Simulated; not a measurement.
Sn2Pt: the effect of functional

Crystal: Sn2Pt.

```xyz
3
Lattice="0.0000 3.1469 3.1469 3.1469 0.0000 3.1469 3.1469 3.1469 0.0000" Properties=species:S:1:pos:R:3 pbc="T T T"
Pt    0.0000    0.0000    0.0000
Sn    4.7204    4.7204    4.7204
Sn    1.5735    1.5735    1.5735
```

The cell isn't the ideal one: volume scaled by 0.94.

Alike in all runs:

```yaml
Program: an electronic-structure code
Task: single point
Potentials_or_basis: all-electron LAPW, scalar-relativistic
Cutoff: 258 eV (chosen from the basis error)
Basis_error_allowed: 0.002 eV/atom
k_mesh: 7 × 7 × 7
Occupations: fermi-dirac, width 0.05 eV
Spin: no spin polarisation
```

Task: One run gave: pressure 7.2 GPa. Which functional did it use?
A. LDA
B. r2SCAN
C. PBEsol

Result: A.

```csv
functional,pressure (GPa)
LDA,7.2
PBEsol,10.2
r2SCAN,12.0
```

Run times: 3 timed runs behind this (inputs of 3 atoms) needed 7.1 to 9.1 s of wall time each, on 2 threads of AMD EPYC 7R43 (Zen 3). The hosts were shared, so the times are rough. The program was a development build.
